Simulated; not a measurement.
**Strain response of ZrH**

All numbers below come from an electronic-structure code, DFT PBEsol, scalar-relativistic, plane waves, PAW. Run with 420 eV cutoff, 16×16×10 k-mesh, Gaussian smearing of 0.10 eV, no spin polarisation.

Starting point, cell and atoms relaxed:

```yaml
crystal:
  lattice:
    - [3.19028, 0.00000, 0.00000]
    - [0.00000, 3.19028, 0.00000]
    - [0.00000, 0.00000, 4.99051]
  atoms:
    - { symbol: Zr, position: [0.00000, 0.50000, 0.00000] }
    - { symbol: Zr, position: [0.50000, 0.00000, 0.50000] }
    - { symbol: H, position: [0.00000, 0.00000, 0.75000] }
    - { symbol: H, position: [0.00000, 0.00000, 0.25000] }
```

Deformation: biaxial strain in the a-b plane, with the length and tilt of c and the atoms relaxed, all within the symmetry that the strain leaves. Energies are extrapolated to zero smearing.

```tsv
strain (%)	ΔE (meV/atom)	a (Å)	b (Å)	c (Å)
-3.0	12.1	3.095	3.095	5.141
-2.0	5.4	3.126	3.126	5.091
-1.0	1.4	3.158	3.158	5.042
+0.0	0.0	3.190	3.190	4.991
+1.0	1.2	3.222	3.222	4.940
+2.0	4.5	3.254	3.254	4.885
+3.0	9.6	3.286	3.286	4.827
```

Question: What stiffness (1/V) d²E/dε² at zero strain does a cubic fit over all points give?

Answer: A cubic fit gives (1/V) d²E/dε² = 303 GPa at zero strain (twice the biaxial modulus).

Question: How does the free axis c answer a small strain?

Answer: Between the innermost points its strain is -1.02 times the applied one.

Wall-clock times with 4 atoms in the input, where recorded: PBEsol single point, 11 s on one thread of Arm Neoverse V1; PBEsol cell relaxation (6 runs), 40 to 55 s each on one thread of Arm Neoverse V2. Launch command: `dft run input.yaml --threads 1 --pin off --max-ram 2560MiB --backend cpu --events-out ev --progress --plain --runs-dir out`. Each time covers all that its run computed. The hosts were shared, and the program was a development build.
